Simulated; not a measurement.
## InBi under changes of volume

One of the cells (29.752 Å³/atom); the others are scaled copies at fixed shape and fractional positions:

```
CELL_PARAMETERS angstrom
4.95890 0.00000 0.00000
0.00000 4.95890 0.00000
0.00000 0.00000 4.83960
ATOMIC_POSITIONS crystal
Bi 0.50000 0.00000 0.60820
Bi 0.00000 0.50000 0.39180
In 0.50000 0.50000 0.00000
In 0.00000 0.00000 0.00000
```

* Program: an electronic-structure code
* Functional: PBEsol
* Potentials or basis: all-electron LAPW, scalar-relativistic
* Cutoff: 201 eV (chosen from the basis error)
* Basis error allowed: 0.001 eV/atom
* k mesh: 6 × 6 × 6
* Occupations: fermi-dirac, width 0.05 eV
* Spin: no spin polarisation

```csv
volume (Å³/atom),energy over the lowest point (meV/atom),pressure (GPa),largest force (eV/Å)
27.967,9.65,2.5,0.231
28.562,2.63,1.3,0.156
29.157,0.00,0.2,0.087
29.752,1.29,-0.8,0.024
30.347,?,?,?
30.942,13.85,-2.5,0.086
31.537,24.37,-3.2,0.134
```

What does the run at 30.347 Å³/atom give?

Energy over the lowest point 6.04 meV/atom; pressure -1.7 GPa; largest force 0.033 eV/Å.

Worked out: A Birch-Murnaghan fit of order 3 (a polynomial in V^(-2/3)) to the other rows has its minimum at 29.25 Å³/atom with B0 = V·E''(V) = 51 GPa and B' = 5.0 at fixed shape and positions, which overstates the stiffness. It gives 6.04 meV/atom at 30.347 Å³/atom, against the run's 6.04, and -dE/dV = -1.7 GPa, against -1.7.

Energies are extrapolated to zero smearing.

Cost: 7 timed runs behind this (PBEsol single point; inputs of 4 atoms) took 25 to 26 s of wall time each (median 25 s), on 2 threads of Arm Neoverse V2. Launch command: `dft run input.yaml --threads 2 --pin off --max-ram 8192MiB --backend cpu --events-out ev --progress --plain --runs-dir out`. The hosts were shared with other jobs. The program was a development build.
